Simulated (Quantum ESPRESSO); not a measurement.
Runs of Quantum ESPRESSO 7.5 on BaC2. The structure is tetragonal, space group I4/mmm (No. 139). Conventional cell: a = 4.407 Å, b = 4.407 Å, c = 7.269 Å, α = 90.00°, β = 90.00°, γ = 90.00°. Around Ba (site symmetry 4/mmm) lie 10 C at 3.00 to 3.18 Å. C (site symmetry 4mm) has 1 C at 1.26 Å as nearest neighbours. The cell comes from a database or a generator and needn't be the stable form of this composition.

```csv
task,level,potentials or basis,cell,k mesh,form of the LDA correlation,gap on the mesh (eV),pressure (GPa),largest force (eV/Å)
phonons,LDA,GBRV 1.5 LDA,relaxed,"4 × 4 × 4, shifted",PZ81,-,0.0,-
dielectric tensor,LDA,GBRV 1.5 LDA,as given,"6 × 6 × 6, shifted",PZ81,-,-3.9,0.47
phonons,PBEsol,GBRV 1.5 PBEsol,relaxed,"6 × 6 × 6, shifted",-,-,0.0,-
band structure,LDA,GBRV 1.5 LDA,as given,9 × 9 × 9,PZ81,1.54,-3.9,0.47
band structure,PBEsol,GBRV 1.5 PBEsol,as given,9 × 9 × 9,-,(a),-1.9,0.17
dielectric tensor,PBEsol,GBRV 1.5 PBEsol,as given,"6 × 6 × 6, shifted",-,-,-1.9,0.17
phonons,PBEsol,GBRV 1.5 PBEsol,relaxed,"4 × 4 × 4, shifted",-,-,0.0,-
```

Alike in all rows: no spin polarisation; cutoff (eV) 612; smearing fermi-dirac 0.05 eV.

Task: Estimate the missing entries.

Result: (a) 1.57.

Caveats: spin-orbit coupling is left out, which moves the levels of the heavy elements (some runs); the cell is more than 3 GPa from zero pressure, which shifts response properties (some runs); some levels on the path didn't converge (some runs).

A k mesh can miss the band edges, and the runs leave out spin-orbit coupling on Ba.

Not every run made on this cell is shown here.

Cost: 7 timed runs behind this took 51 s to 23 min of wall time each (median 5.7 min), on 1 to 4 threads or MPI ranks of various AMD EPYC, Arm Neoverse and Intel Xeon processors. Of these: LDA band structure (3 atoms), 51 s on 2 MPI ranks; PBEsol band structure (3 atoms), 66 s on 2 MPI ranks; LDA phonon run, 5.7 min on 4 MPI ranks; PBEsol phonon run (2 runs), 6.4 to 23 min each on 1 to 4 threads or MPI ranks. Each time covers all that its run computed. The hosts were shared with other jobs.
